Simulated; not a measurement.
## Fe$_{3}$Ge: which magnetic state is lowest?

Method: DFT PBE, scalar-relativistic, plane waves, PAW.

```
Fe Ge
1.0
     3.66050    0.00000    0.00000
     0.00000    3.66050    0.00000
     0.00000    0.00000    3.66050
Fe Ge
3 1
Cartesian
  0.0000 1.8303 1.8303
  1.8303 1.8303 0.0000
  1.8303 0.0000 1.8303
  0.0000 0.0000 0.0000
```

```
plane-wave cutoff                               : 420 eV
Γ-centred k-mesh                                : 12×12×12
occupation rule                                 : Gaussian smearing, 0.1 eV
list of starting moments (μB, in atom order)    : 4 4 4 0
check for lower electronic states after the SCF : off
```

Each order was relaxed in cell and atoms. Site moments are spin moments in atom-centred spheres that scale with the neighbour distance. The states are those that the runs reached from these starts; a lower one can exist. No antiferromagnetic start is among these.

Task: Starts tried: no spin; ferromagnetic. Which state comes out lowest, and what are the moments?

Result: The lowest state is ferromagnetic, reached from the start “ferromagnetic”, with site moments (μB) Fe +2.20 (×3), Ge -0.12.

| start | ends | energy above lowest (meV/atom) | site moments (μB) | gap on mesh (eV) | volume (Å³/atom) |
| --- | --- | --- | --- | --- | --- |
| no spin | non-magnetic | 300 | none over 0.05 | metal | 11.23 |
| ferromagnetic | ferromagnetic | 0.00 | Fe +2.20 (×3), Ge -0.12 | metal | 12.03 |

Cost: 2 runs of about 3.2 core-minutes in all, on Arm Neoverse V1 (shared hosts).